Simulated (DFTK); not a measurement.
Crystal: SiRu.

```xyz
2
Lattice="2.9161 0.0000 0.0000 0.0000 2.9161 0.0000 0.0000 0.0000 2.9161" Properties=species:S:1:pos:R:3 pbc="T T T"
Ru    0.0000    0.0000    0.0000
Si    1.4581    1.4581    1.4581
```

The cell comes from a database or a generator and needn't be the stable form of this composition.

Base run:

| Property | Result |
| --- | --- |
| Program | DFTK 0.8.2 |
| Functional | PBEsol |
| Potentials or basis | dojo.nc.sr.pbesol.v0_4_1.standard.upf (PBEsol) |
| Cutoff | 1143 eV |
| k mesh | 9 × 9 × 9 |
| Occupations | fermi-dirac, width 0.05 eV |
| Spin | no spin polarisation |

Its results: band gap on the k mesh none (metal or under the smearing width); pressure -1.3 GPa.

The run is repeated on the same cell with these changes: potentials or basis from dojo.nc.sr.pbesol.v0_4_1.standard.upf (PBEsol) to SG15 1.2 (PBE); cutoff from 1143 eV to 1225 eV. What comes out?

Band gap on the k mesh none (metal or under the smearing width); pressure 0.0 GPa.

Caveats: the potentials were made for another functional, which shifts forces and pressure (some runs).

Wall times with 2 atoms in the input: PBEsol band structure, 72 s on one thread of Intel Xeon 6975P-C (Granite Rapids); PBEsol single point, 1.8 min on one thread of Intel Xeon Platinum 8259CL (Skylake/Cascade Lake). The times give a sense of scale, and aren't a controlled comparison. The hosts were shared with other jobs.
